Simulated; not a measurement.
**PbTe (Fm-3m): Gd in place of Pb**

What happens around Gd in place of Pb in PbTe (Fm-3m)? The defect sits in a supercell of 32 host atoms, whose cell is held.

All numbers below are computed with an electronic-structure code (DFT PBE+U (U_eff = 6 eV on Gd 4f), scalar-relativistic, plane waves, PAW).

4 further runs of the same task are left out: 4 set aside as unsound or not needed.

### 1 Starting point

The cell holds 32 atoms (GdPb15Te16): a = 11.379 Å, b = 11.379 Å, c = 11.379 Å, α = 109.47°, β = 109.47°, γ = 109.47°.

The coordinates of this cell stand in the input of its own run.

The host was relaxed before at PBE: a = 6.570 Å, b = 6.570 Å, c = 6.570 Å, α = 90.00°, β = 90.00°, γ = 90.00° (conventional cell), 35.442 Å³/atom.

Places, in fractions of the supercell: Gd in place of Pb at (0.250, 0.750, 0.500). The start keeps the symmetry of the ideal site.

### 2 Band edges of the host over the zone

Input file input.yaml:

```yaml
crystal:
  lattice:
    - [0.0, 3.2847785081, 3.2847785081]
    - [3.2847785081, 0.0, 3.2847785081]
    - [3.2847785081, 3.2847785081, 0.0]
  atoms:
    - { symbol: Te, position: [0.0, 0.0, 0.0] }
    - { symbol: Pb, position: [0.5, 0.5, 0.5] }
basis:
  ecutwfc: 420
  xc_grid: 2
kpoints:
  mp_grid: { grid: [6, 6, 6] }
  band_path: { path: [VBM, CBM], npoints: 2 }
hamiltonian:
  xc: pbe
scf:
  occupations: { method: gaussian, width: 0.02 }
output:
  forces: true
  stress: true
  eigenvalues: true
```

On the command line:

```bash
$ dft run input.yaml --threads 8 --pin off --max-ram 14336MiB --backend cpu --events-out ev --progress --plain --runs-dir out
```

Log, cut to the lines that bear on the results:

```text
Warning: RAYON_NUM_THREADS=8 ignored (pool sized by the plan → 8); use --threads N
[...]
Pseudopotentials: kind: paw
Pseudopotential: Te, paw, valence charge 16, recommended cutoff 420 eV (normal), Te.paw
Pseudopotential: Pb, paw, valence charge 14, recommended cutoff 420 eV (normal), Pb.paw
Functional definition: PBE
[...]
Crystal: 2 atoms, lattice volume = 70.884 Å³
Basis set: ecut = 420 eV, 1411 PW (Γ), exchange–correlation on 64×64×64 points (8 copies of the dense FFT grid, shifted against one another)
Bands: 19, of which v1, the nominal top of the filled ones, is band 15 counted from 1 (14 counted from 0)
Symmetry: 48 space group operations
Space group: Fm-3m (ITA 225), of the structure as read, at distance tolerance 4.1e-5 Å
k-points: 16 of 216
[...]
SCF iter   1: F=—  HF=-18887.188729 eV  |F-HF|=—  |Δ(HF+E_count)|=         —  Δρ=5.03e-4  dr2=2.15e-4  ethr=1.77e-3  ⟨swp⟩=6.9  Hψ=1601  notcnv=0
[...]
SCF iter   6: F=-18887.187014 eV  HF=-18887.187014 eV  |F-HF|=6.37e-8  |Δ(HF+E_count)|=   4.62e-9  Δρ=8.16e-6  dr2=5.20e-8  ethr=3.33e-10  ⟨swp⟩=4.1  Hψ=1470  notcnv=0
[...]
NSCF: frozen V_eff on 16 k-points
NSCF: frozen V_eff on 16 k-points
NSCF: frozen V_eff on 16 k-points
NSCF: frozen V_eff on 16 k-points
NSCF: frozen V_eff on 9 k-points
NSCF: frozen V_eff on 11 k-points
NSCF: frozen V_eff on 3 k-points
NSCF: frozen V_eff on 3 k-points
NSCF: frozen V_eff on 3 k-points
NSCF: frozen V_eff on 3 k-points
SCF converged after 6 iterations
Free energy (F): -18887.187014 eV
[...]
E sigma→0 (E₀):  -18887.187014 eV
Fermi energy:    8.339659 eV
[...]
--- Forces (eV/Å), atoms counted from 1 ---
  atom   1  Te    -0.00000000    -0.00000000     0.00000000
  atom   2  Pb     0.00000000    -0.00000000     0.00000000
[...]
--- Stress (GPa, compression-positive) ---
       -0.001989       0.000000       0.000000
       -0.000000      -0.001989       0.000000
        0.000000       0.000000      -0.001989
  P = ⅓ Tr σ = -0.0020 GPa (-0.020 kbar)
--- Band table (eV; the first three rows and the last of 16) ---
  k-point 0: bands = ["-28.0484", "-28.0484", "-28.0441", "-28.0441", "-28.0441", "-8.7276", "-8.7276", "-8.7226", "-8.7226", "-8.7226", "-3.6927", "2.2186", "6.7647", "6.7647", "6.7647", "11.9483", "11.9483", "11.9483", "13.8581"]
[...]
```

It took 1.2 s on 8 threads of Arm Neoverse V1, shared host; peak memory 0.39 GiB.

Result: volume 35.442 Å³/atom, pressure 0.00 GPa, mesh gap 0.83 eV.

The search over the zone gives a gap of 0.83 eV.

### 3 The perfect crystal in the supercell of 32 atoms

Input file input.yaml:

```yaml
crystal:
  lattice:
    - [-6.5695570162, -6.5695570162, 6.5695570162]
    - [6.5695570162, -6.5695570162, -6.5695570162]
    - [6.5695570162, 6.5695570162, 6.5695570162]
  atoms:
    - { symbol: Te, position: [0.25, 0.5, 0.25] }
    - { symbol: Te, position: [0.0, 0.5, 0.5] }
    - { symbol: Te, position: [0.5, 0.25, 0.25] }
    - { symbol: Te, position: [0.25, 0.25, 0.5] }
    - { symbol: Te, position: [0.0, 0.25, 0.75] }
    - { symbol: Te, position: [0.75, 0.5, 0.75] }
    - { symbol: Te, position: [0.5, 0.5, 0.0] }
    - { symbol: Te, position: [0.0, 0.75, 0.25] }
    - { symbol: Te, position: [0.75, 0.0, 0.25] }
    - { symbol: Te, position: [0.5, 0.0, 0.5] }
    - { symbol: Te, position: [0.25, 0.0, 0.75] }
    - { symbol: Te, position: [0.0, 0.0, 0.0] }
    - { symbol: Te, position: [0.75, 0.25, 0.0] }
    - { symbol: Te, position: [0.75, 0.75, 0.5] }
    - { symbol: Te, position: [0.5, 0.75, 0.75] }
    - { symbol: Te, position: [0.25, 0.75, 0.0] }
    - { symbol: Pb, position: [0.25, 0.75, 0.5] }
    - { symbol: Pb, position: [0.0, 0.75, 0.75] }
    - { symbol: Pb, position: [0.5, 0.5, 0.5] }
    - { symbol: Pb, position: [0.25, 0.5, 0.75] }
    - { symbol: Pb, position: [0.0, 0.5, 0.0] }
    - { symbol: Pb, position: [0.75, 0.75, 0.0] }
    - { symbol: Pb, position: [0.5, 0.75, 0.25] }
    - { symbol: Pb, position: [0.0, 0.0, 0.5] }
    - { symbol: Pb, position: [0.75, 0.25, 0.5] }
    - { symbol: Pb, position: [0.5, 0.25, 0.75] }
    - { symbol: Pb, position: [0.25, 0.25, 0.0] }
    - { symbol: Pb, position: [0.0, 0.25, 0.25] }
    - { symbol: Pb, position: [0.75, 0.5, 0.25] }
    - { symbol: Pb, position: [0.75, 0.0, 0.75] }
    - { symbol: Pb, position: [0.5, 0.0, 0.0] }
    - { symbol: Pb, position: [0.25, 0.0, 0.25] }
basis:
  ecutwfc: 420
  xc_grid: 2
kpoints:
  mp_grid: { grid: [2, 2, 2], shift: [0.5, 0.5, 0.5] }
hamiltonian:
  xc: pbe
scf:
  occupations: { method: gaussian, width: 0.02 }
output:
  forces: true
  stress: true
  eigenvalues: true
  write_density: true
  write_potential: true
  elf: true
  volumetric_format: npy
```

On the command line:

```bash
$ dft run input.yaml --threads 8 --pin off --max-ram 14336MiB --backend cpu --events-out ev --progress --plain --runs-dir out
```

Log, cut to the lines that bear on the results:

```text
Warning: RAYON_NUM_THREADS=8 ignored (pool sized by the plan → 8); use --threads N
[...]
[... 4 set-up lines as earlier in the session ...]
[...]
Crystal: 32 atoms, lattice volume = 1134.144 Å³
Basis set: ecut = 420 eV, 22153 PW (Γ), exchange–correlation on 160×160×160 points (8 copies of the dense FFT grid, shifted against one another)
Bands: 288, of which v1, the nominal top of the filled ones, is band 240 counted from 1 (239 counted from 0)
Symmetry: 768 space group operations
Space group: Fm-3m (ITA 225), of the structure as read, at distance tolerance 1.0e-4 Å
k-points: 2 of 8
[...]
SCF iter   1: F=—  HF=-302194.934554 eV  |F-HF|=—  |Δ(HF+E_count)|=         —  Δρ=5.97e-4  dr2=5.91e-3  ethr=1.77e-3  ⟨swp⟩=7.0  Hψ=2302  notcnv=0  defer=5
[...]
SCF iter   7: F=-302194.908485 eV  HF=-302194.908485 eV  |F-HF|=5.47e-9  |Δ(HF+E_count)|=   6.42e-8  Δρ=5.23e-7  dr2=3.07e-9  ethr=2.08e-11  ⟨swp⟩=17.0  Hψ=4879  notcnv=0
[...]
SCF converged after 7 iterations
Free energy (F): -302194.908485 eV
[...]
E sigma→0 (E₀):  -302194.908485 eV
Fermi energy:    8.399678 eV
[...]
--- Forces (eV/Å), atoms counted from 1 ---
  atom   1  Te     0.00000000    -0.00000000     0.00000000
  atom   2  Te     0.00000000     0.00000000     0.00000000
  atom   3  Te     0.00000000     0.00000000    -0.00000000
  atom   4  Te    -0.00000000     0.00000000    -0.00000000
  atom   5  Te     0.00000000    -0.00000000     0.00000000
  atom   6  Te     0.00000000     0.00000000    -0.00000000
  atom   7  Te     0.00000000    -0.00000000     0.00000000
  atom   8  Te     0.00000000    -0.00000000     0.00000000
[...]
--- Stress (GPa, compression-positive) ---
       -0.058292       0.000000       0.000000
       -0.000000      -0.058292       0.000000
       -0.000000      -0.000000      -0.058292
  P = ⅓ Tr σ = -0.0583 GPa (-0.583 kbar)
--- Band table (eV) ---
[...]
```

It took 11 s on 8 threads of Arm Neoverse V1, shared host; peak memory 3.1 GiB.

This gives: volume 35.442 Å³/atom, pressure -0.06 GPa, mesh gap 1.69 eV.

### 4 Charge 0, atoms relaxed

Edit input.yaml of step 3 so:

```diff
@@ -22,3 +22,3 @@
     - { symbol: Te, position: [0.25, 0.75, 0.0] }
-    - { symbol: Pb, position: [0.25, 0.75, 0.5] }
+    - { symbol: Gd, position: [0.25, 0.75, 0.5], spin: 7.0 }
     - { symbol: Pb, position: [0.0, 0.75, 0.75] }
@@ -38,2 +38,10 @@
     - { symbol: Pb, position: [0.25, 0.0, 0.25] }
+  host:
+    lattice:
+      - [0.0, 3.2847785081, 3.2847785081]
+      - [3.2847785081, 0.0, 3.2847785081]
+      - [3.2847785081, 3.2847785081, 0.0]
+    atoms:
+      - { symbol: Te, position: [0.0, 0.0, 0.0] }
+      - { symbol: Pb, position: [0.5, 0.5, 0.5] }
 basis:
@@ -45,8 +53,13 @@
   xc: pbe
+  hubbard: { sites: [{ species: Gd, l: f, u_eff: 6.0 }] }
 scf:
   occupations: { method: gaussian, width: 0.02 }
+  lower_state_search: "off"
 output:
   forces: true
-  stress: true
+  stress: false
   eigenvalues: true
+  populations: true
+  hubbard: { sites: [{ species: Gd, l: f }] }
+  charged_corrections: { defect_position: [0.25, 0.75, 0.5] }
   write_density: true
@@ -55 +68,7 @@
   volumetric_format: npy
+magnetization:
+  spin_polarized: true
+relax:
+  adjacent_minimum: "off"
+  f_tol: 0.03
+  max_steps: 40
```

On the command line:

```bash
$ dft run input.yaml --threads 8 --pin off --max-ram 14336MiB --backend cpu --events-out ev --progress --plain --runs-dir out
```

Log, cut to the lines that bear on the results:

```text
Warning: RAYON_NUM_THREADS=8 ignored (pool sized by the plan → 8); use --threads N
Te: projections on atomic orbitals take those of the free atom [Kr] 4d10 5s2 5p4, of charge +0.00 (hamiltonian.pseudopotentials.projection_atoms); the dataset's partial waves leave at most 7.8e-6 of an orbital's norm unspanned inside its sphere
Gd: projections on atomic orbitals take those of the free atom [Kr 4d10] 4f7 5s2 5p6 5d1 6s2, of charge +0.00 (hamiltonian.pseudopotentials.projection_atoms); the dataset's partial waves leave at most 2.5e-4 of an orbital's norm unspanned inside its sphere
Pb: projections on atomic orbitals take those of the free atom [Xe 4f14] 5d10 6s2 6p2, of charge +0.00 (hamiltonian.pseudopotentials.projection_atoms); the dataset's partial waves leave at most 2.1e-5 of an orbital's norm unspanned inside its sphere
[...]
[... 1 set-up line as earlier in the session ...]
[...]
spin=Collinear: Resta preconditioning applied to the charge; magnetization (m = ρ↑ − ρ↓) channel mixes plain (no charge-response kernel on spin).
[...]
spin-set hold released at iteration 14 (site moments contracting): the magnetisation degrees of freedom join the quasi-Newton model from the next iteration; the mixer history was flushed
[...]
relax step   1: F+E_penalty+E_count = -299621.94710045 eV  Δ(F+E_penalty+E_count) = +0.000e0 eV  max|allowed force component| = 5.401e-1 eV/Å  Δτ_max = 0.0000 Å  (24 SCF iters, dr2 threshold 2.25e-5 eV, accepted)
[...]
relax step   2: F+E_penalty+E_count = -299622.04568677 eV  Δ(F+E_penalty+E_count) = -9.859e-2 eV  max|allowed force component| = 3.814e-1 eV/Å  Δτ_max = 0.1747 Å  (7 SCF iters, dr2 threshold 1.82e-5 eV, accepted)
SCF iter   1: F=—  HF=-299622.163646 eV  |F-HF|=—  |Δ(HF+E_count)|=         —  Δρ=8.34e-4 (↑8.34e-4 ↓7.31e-4)  dr2=2.22e-1  dr2_m=3.40e-4  M=7.618 μB ∫|m|=7.924 μB  β_m=0.30  ethr=5.71e-4  ⟨swp⟩=4.0  Hψ=1953  notcnv=0  defer=165
[...]
```

### 5 The output, continued: Gd_Pb, charge +0, atoms relaxed at the host's cell

The log, continued, cut to the lines that bear on the results:

```text
spin=Collinear: Resta preconditioning applied to the charge; magnetization (m = ρ↑ − ρ↓) channel mixes plain (no charge-response kernel on spin).
SCF iter   2: F=—  HF=-299622.132580 eV  |F-HF|=—  |Δ(HF+E_count)|=   3.11e-2  Δρ=4.24e-4 (↑4.24e-4 ↓3.76e-4)  dr2=2.57e-2  dr2_m=1.37e-4  M=7.640 μB ∫|m|=7.943 μB  β_m=0.37  ethr=4.59e-5  ⟨swp⟩=2.5  Hψ=1402  notcnv=0  defer=170
[...]
relax step   3: F+E_penalty+E_count = -299622.12875492 eV  Δ(F+E_penalty+E_count) = -8.307e-2 eV  max|allowed force component| = 4.912e-3 eV/Å  Δτ_max = 0.0692 Å  (8 SCF iters, dr2 threshold 9.09e-6 eV, accepted)
[...]
relax step   4: F+E_penalty+E_count = -299622.12875505 eV  Δ(F+E_penalty+E_count) = -1.300e-7 eV  max|allowed force component| = 4.894e-3 eV/Å  Δτ_max = 0.0000 Å  (2 SCF iters, accepted)
SCF converged after 2 iterations
Magnetization: 7.5240 μB (245.7620 up, 238.2380 down)
Absolute magnetization: 7.8232 μB (∫|ρ↑−ρ↓|, with the PAW one-centre terms)
Spin contamination: 0.0296 ħ² per cell (⟨S²⟩ above its minimum at these occupations)
[...]
Free energy (F): -299622.128755 eV
[...]
E sigma→0 (E₀):  -299622.125977 eV
Entropy (-TS):   -0.005555 eV (-0.174 meV/atom)
Fermi energy:    9.268986 eV
[...]
--- Forces (eV/Å), atoms counted from 1 ---
  atom   1  Te     0.00333612     0.00000000     0.00000000
  atom   2  Te     0.00000000    -0.00333612    -0.00000000
  atom   3  Te    -0.00000000     0.00000000     0.00000000
  atom   4  Te     0.00000000     0.00000000     0.00000000
  atom   5  Te    -0.00000000     0.00000000     0.00000000
  atom   6  Te     0.00000000     0.00000000     0.00000000
  atom   7  Te     0.00000000    -0.00000000     0.00000000
  atom   8  Te    -0.00000000     0.00000000     0.00333612
[...]
--- Band table (eV) ---
[...]
```

### 6 The output, continued: Gd_Pb, charge +0, atoms relaxed at the host's cell

The log, continued, cut to the lines that bear on the results:

```text
[...]
Occupation matrices written to <dir>
--- Relaxed structure (4 steps of the walk, 4 accepted, 0 SCFs on fresh bases) ---
  F+E_penalty+E_count = -299622.12875505 eV   max|allowed force component| = 4.894e-3 eV/Å
  atoms:
    - { symbol: Te, position: [0.24999999999999997, 0.5080234503899944, 0.2580234503899944] }
    - { symbol: Te, position: [0.008023450389994437, 0.5080234503899944, 0.5] }
    - { symbol: Te, position: [0.5, 0.24999999999999997, 0.25] }
    - { symbol: Te, position: [0.25, 0.25, 0.5] }
    - { symbol: Te, position: [0.0, 0.25, 0.75] }
    - { symbol: Te, position: [0.7499999999999999, 0.5, 0.75] }
    - { symbol: Te, position: [0.5, 0.5, 2.537402196351853e-19] }
    - { symbol: Te, position: [0.008023450389994441, 0.75, 0.25802345038999447] }
    - { symbol: Te, position: [0.75, 0.0, 0.25] }
[...]
    - { symbol: Pb, position: [0.75, 0.25000000000000006, 0.5] }
    - { symbol: Pb, position: [0.5006720006541834, 0.2513440013083667, 0.7506720006541834] }
    - { symbol: Pb, position: [0.25, 0.25, 2.537402196351848e-19] }
    - { symbol: Pb, position: [-0.0006720006541833585, 0.2486559986916333, 0.24932799934581665] }
    - { symbol: Pb, position: [0.7486559986916332, 0.49932799934581656, 0.24932799934581665] }
    - { symbol: Pb, position: [0.7513440013083666, 0.0006720006541833587, 0.7506720006541833] }
    - { symbol: Pb, position: [0.5006720006541834, 0.0006720006541833523, 0.0013440013083666769] }
    - { symbol: Pb, position: [0.25, 0.0006720006541833585, 0.24932799934581665] }
--- Löwdin populations: 32 sites ---
  site symbol       q [e]    m [muB]
     0     Te     16.2360    -0.0172
     1     Te     16.2360    -0.0172
     2     Te     16.2031     0.0036
     3     Te     16.1901    -0.0040
     4     Te     16.2031     0.0036
     5     Te     16.2031     0.0036
     6     Te     16.2031     0.0036
```

### 7 More of the same log: Gd_Pb, charge +0, atoms relaxed at the host's cell

The log, continued:

```text
     7     Te     16.2360    -0.0172
     8     Te     16.2031     0.0036
     9     Te     16.2360    -0.0172
    10     Te     16.2360    -0.0172
    11     Te     16.2031     0.0036
    12     Te     16.1901    -0.0040
    13     Te     16.1901    -0.0040
    14     Te     16.2360    -0.0172
    15     Te     16.1901    -0.0040
    16     Gd     17.4420     7.1911
    17     Pb     13.7720     0.0356
    18     Pb     13.7720     0.0356
    19     Pb     13.7720     0.0356
    20     Pb     13.7720     0.0356
    21     Pb     13.6897    -0.0076
    22     Pb     13.7720     0.0356
    23     Pb     13.7720     0.0356
    24     Pb     13.6897    -0.0076
    25     Pb     13.7720     0.0356
    26     Pb     13.6897    -0.0076
    27     Pb     13.7720     0.0356
    28     Pb     13.7720     0.0356
    29     Pb     13.7720     0.0356
    30     Pb     13.7720     0.0356
    31     Pb     13.7720     0.0356
  spilling = 0.001713 (of n_electrons = 484.000000)
--- Occupation matrices: 1 shell (run DFT+U table (all-electron-ortho-atomic); ε = 5.42e-4) ---
  Gd16 f_4F: site group Oh (m-3m)
  Gd16 f_4F up     Tr n = 6.9984  λ = 1.000 1.000 1.000 1.000 1.000 1.000 1.000  [7× z3 0.14 (T1u 0.43) T1u(0.43)]
  Gd16 f_4F dn     Tr n = 0.0281  λ = 0.000 0.002 0.002 0.002 0.007 0.007 0.007  [xyz 1.00 (A2u 1.00) A2u(1.00) | 3× z(x2-y2) 0.33 (T2u 1.00) T2u(1.00) | 3× z3 0.33 (T1u 1.00) T1u(1.00)]
  Tr n, λ and their labels are of the run-group-symmetrised matrices; stabiliser: 48 of 96 elements of G0×{1,Θ} (closed), max defect 3.9e-15 at τ = 1.1e-4
```

Run time: 2.4 min. Hardware: 8 threads of Arm Neoverse V1, shared host; peak memory 5.4 GiB.

Step by step:

```csv
step,energy from step 1 (eV/cell),largest force component (eV/Å)
1,0.0000,0.5401
2,-0.0986,0.3814
3,-0.1817,0.0049
4,-0.1817,0.0049
```

Step 1 is the start. Step 4 solves the same geometry again.

The largest move, 0.11 Å, is shared by several atoms, Te10 among them.

Result: free energy -299622.129 eV, no gap on the mesh, cell moment 7.52 μB.

Density in a lattice plane of the grid's cell (edges 11.38 and 11.38 Å, at 0.750 of the third edge), which holds Te and Gd and Pb.

Ten even steps from ' ' (0.01 e/Å³) to '@' (16.61 e/Å³):
```
          ::::                    ..::          
                                                
                                                
::..                    ::..                    
++::                  ==@@--                  ::
::                    ----                    ..
                                                
                                                
            --::                    ::::        
          ==##==                  ==@@==        
          ::--                    ::::          
                                                
                                                
----                    ::..                    
@@++                  ::++::                  --
::                    ..::                    ..
                                                
                                                
            ::::                    ::..        
          ==@@==                  ::++::        
```
Columns run along the first of these edges and rows up along the second, over one cell in 24 and 20 even steps from the bottom left corner. Atoms in the plane (fractional): Te at (0.01, 0.26), Te at (0.75, 0.50), Te at (0.49, 0.74), Te at (0.25, 0.00), Gd at (0.25, 0.50), Pb at (1.00, 0.75), Pb at (0.75, 0.00), Pb at (0.50, 0.25).

ELF in the same plane.

Ten even steps from '0' (0.01) to '9' (0.84):
```
003762257510001353253100
112676774102453234431000
443346520147777521100013
224311001575346720000134
014200003750026720000341
243100016851157400011342
431010003876674102564334
100100342377620147767621
000018997111001575226730
000069297000003761116730
011179981000003763257510
677324300100112676774102
667830001113443346520147
115861000135224311000475
005740000241015300002762
357510011342243100003764
774102564334431000112577
420147767621100013443235
001575236730000134224310
003761216730000351014300
```
Columns run along the first of these edges and rows up along the second, over one cell in 24 and 20 even steps from the bottom left corner. Atoms in the plane (fractional): Te at (0.01, 0.26), Te at (0.75, 0.50), Te at (0.49, 0.74), Te at (0.25, 0.00), Gd at (0.25, 0.50), Pb at (1.00, 0.75), Pb at (0.75, 0.00), Pb at (0.50, 0.25).

Both are smooth fields of the valence electrons: close to the nuclei they are not physical.

Spin density (up less down) in a lattice plane of the grid's cell (edges 11.38 and 11.38 Å, at 0.750 of the third edge), which holds Te and Gd and Pb.

Values in e/Å³, 12 rows by 12 columns:
```
 0.00  0.00  0.00  0.00  0.00  0.00  0.00  0.00  0.00  0.00  0.00  0.00
 0.00  0.00  0.00  0.00  0.00  0.00  0.00  0.00  0.00  0.00  0.00  0.00
 0.00  0.00  0.00  0.00  0.00  0.00  0.00  0.00  0.00  0.00  0.00  0.00
 0.00  0.00  0.00  0.00  0.00  0.00  0.00  0.00  0.00  0.00  0.00  0.00
 0.00  0.00  0.01  0.14  0.05  0.00  0.00  0.00  0.00  0.00  0.00  0.00
 0.00  0.00  0.16 13.84  0.12  0.00  0.00  0.00  0.00  0.00  0.00  0.00
 0.00  0.00  0.06  0.14  0.01  0.00  0.00  0.00  0.00  0.00  0.00  0.00
 0.00  0.00  0.00  0.00  0.00  0.00  0.00  0.00  0.00  0.00  0.00  0.00
 0.00  0.00  0.00  0.00  0.00  0.00  0.00  0.00  0.00  0.00  0.00  0.00
 0.00  0.00  0.00  0.00  0.00  0.00  0.00  0.00  0.00  0.00  0.00  0.00
 0.00  0.00  0.00  0.00  0.00  0.00  0.00  0.00  0.00  0.00  0.00  0.00
 0.00  0.00  0.00  0.00  0.00  0.00  0.00  0.00  0.00  0.00  0.00  0.00
```
Columns run along the first of these edges and rows up along the second, over one cell in 12 and 12 even steps from the bottom left corner. Atoms in the plane (fractional): Te at (0.01, 0.26), Te at (0.75, 0.50), Te at (0.49, 0.74), Te at (0.25, 0.00), Gd at (0.25, 0.50), Pb at (1.00, 0.75), Pb at (0.75, 0.00), Pb at (0.50, 0.25).

The highest ELF values outside the cores: 0.74 on the Te–Gd line, 1.3 Å from Te; 0.74 beside Te, off the lines to its neighbours, 1.3 Å from Te; 0.67 on the Te–Pb line, 1.3 Å from Te.

How the shells are filled (orbitals counted by the eigenvalues of the occupation matrices):

```csv
shell,channel,electrons,over 0.8,0.2 to 0.8,under 0.2
Gd 4f (atom 17),up,7.00,7,0,0
Gd 4f (atom 17),down,0.03,0,0,7
```

### 8 The neighbours

| state | neighbours of the first change (round the atom where it ends) | largest move from the ideal sites (Å) | cell moment (μB) | gap on the mesh (eV) |
| --- | --- | --- | --- | --- |
| ideal sites | 6 Te at 3.29 Å |  | 0.00 |  |
| charge 0 | 6 Te at 3.18 Å | 0.11 | 7.52 | none |

### 9 Summary of results

| quantity | value |
| --- | --- |
| largest move, neutral | 0.11 Å |

What this shows: No formation energy is given, since an element that carries a U changes in number or a reference is missing. In the neutral cell the 6 nearest neighbours move in by 0.11 Å on average. A cell of 32 atoms is small: the defect feels its images, and no test of size was made. The electronic state reached may lie above the lowest one, which would shift these energies. Spin–orbit coupling is left out.
